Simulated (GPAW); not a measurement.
Ti3Sn:

```
Sn Ti
1.0
     4.15693    0.00000    0.00000
     0.00000    4.15693    0.00000
     0.00000    0.00000    4.15693
Sn Ti
1 3
Cartesian
  0.0000 0.0000 0.0000
  0.0000 2.0785 2.0785
  2.0785 0.0000 2.0785
  2.0785 2.0785 0.0000
```

Measurements of this composition are mostly on another form, of space group No. 194.

| Quantity | Value |
| --- | --- |
| Program | GPAW 26.7.0 |
| Task | relaxation of cell and atoms |
| Functional | PBEsol |
| Potentials or basis | PAW data sets generated in the run's folder for this functional |
| Cutoff | 600 eV |
| Basis | pw |
| k mesh | 7 × 7 × 7 |
| Occupations | fermi-dirac, width 0.05 eV |
| Spin | no spin polarisation |

At the start: pressure -4.1 GPa; volume 17.96 Å³/atom.

Q: How do energy, volume and symmetry change on relaxing?

A: Over 3 steps the energy falls by 5.3 meV/atom and the volume is 17.32 Å³/atom (-3.5 %); space group Pm-3m (No. 221, to 0.05 Å).

Step by step:
| step | energy change (eV) | largest force (eV/Å) | pressure (GPa) | volume (Å³) |
| --- | --- | --- | --- | --- |
| 1 | 0.0000 | 0.0000 | -4.07 | 71.83 |
| 2 | -0.0069 | 0.0000 | -3.53 | 71.48 |
| 3 | -0.0212 | 0.0000 | 0.14 | 69.30 |

Final structure:
```
Sn Ti
1.0
     4.10746    0.00000    0.00000
     0.00000    4.10746    0.00000
     0.00000    0.00000    4.10746
Sn Ti
1 3
Direct
  0.00000 0.00000 0.00000
  0.00000 0.50000 0.50000
  0.50000 0.00000 0.50000
  0.50000 0.50000 0.00000
```

Caveat: the real-space grid changes only in steps as the cell moves.

Time and hardware: the PBEsol cell relaxation behind this (4 atoms in its input) took 1.9 min of wall time on one thread of Arm Neoverse V1. The host was shared with other jobs.
